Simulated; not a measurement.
# TiAs: the effect of functional

The system is TiAs.

```
As Ti
1.0
     3.65549    0.00000    0.00000
    -1.82774    3.16575    0.00000
     0.00000    0.00000    5.98324
As Ti
2 2
Direct
  0.33333 0.66667 0.25000
  0.66667 0.33333 0.75000
  0.00000 0.00000 0.00000
  0.00000 0.00000 0.50000
```

The cell is a database's computed one.

The cell isn't the ideal one: volume scaled by 0.98.

Alike in all runs:

* Program: an electronic-structure code
* Task: single point
* Potentials or basis: built-in PAW
* k mesh: 8 × 8 × 5
* Occupations: fermi-dirac, width 0.05 eV
* Spin: no spin polarisation

| functional | cutoff | pressure (GPa) |
| --- | --- | --- |
| LDA | 420 eV (not typed: the program's choice for these potentials) | -4.5 |
| PBEsol | 420 eV (not typed: the program's choice for these potentials) | -1.1 |
| r2SCAN | 500 eV (not typed: the program's choice for these potentials) | ? |

Q: What does the run with functional r2SCAN give?

A: Pressure 2.5 GPa.

Caveats: the PAW data sets come from PBE, with cores solved anew for the run's functional, which leaves a small shift of forces and pressure.

Wall-clock times with 4 atoms in the input: LDA single point, 2.9 s; PBEsol single point, 3.9 s; r2SCAN single point, 7.3 s. They ran on 2 threads of Intel Xeon at 2.7 GHz. The times give a sense of scale, and aren't a controlled comparison. The hosts were shared, so the times are rough. The program was a development build.
